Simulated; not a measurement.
**Property card for GaPO4**

All numbers below come from an electronic-structure code, DFT PBE, scalar-relativistic, plane waves, PAW.

Plane waves to 420 eV, a k mesh through Γ of 6×6×2 on the computed 18-atom cell and Gaussian smearing (0.02 eV); no spin polarisation.

The structure is relaxed at this level of theory with its symmetry kept.

Space group P3_121 (No. 152). a = 5.009 Å, b = 5.009 Å, c = 11.257 Å, α = 90.00°, β = 90.00°, γ = 120.00°
```
atom site symmetry x y z
  Ga    3a       .2.  0.4608  0.0000  0.3333
   P    3b       .2.  0.4622  0.0000  0.8333
   O    6c         1  0.4073  0.3114  0.3938
   O    6c         1  0.4122  0.2675  0.8737
```

(1) Formation energy from the elements' standard states (uncorrected)?

(2) Kohn–Sham band gap?

(3) Löwdin character of the top 1 eV of the valence band?

(4) Löwdin character of the lowest 1 eV of the conduction band?

(5) Electron masses at the edge by Cartesian direction of the standard setting (m_e; degenerate bands sorted by energy; no spin-orbit coupling)?

(6) Hole masses at the edge by Cartesian direction of the standard setting (m_e; degenerate bands sorted by energy; no spin-orbit coupling)?

(7) Bulk modulus?

(8) Its pressure derivative?

(9) Electronic dielectric constant xx, yy, zz of the standard setting (independent particles)?

Answers

(1) -2.095 eV/atom.

(2) 4.42 eV, indirect from K to Γ.

(3) O 2p 96 %.

(4) Ga 4s 44 %, O 2s 20 %, O 2p 14 %, P 3s 10 %.

(5) x: 0.53; y: 0.53; z: 0.49.

(6) x: over 30; y: 29; z: 2.7.

(7) 37 GPa.

(8) 3.6.

(9) 2.8, 2.8, 2.9.

Cost: 12 runs of about 59 core-minutes in all, on Arm Neoverse V2 (shared hosts).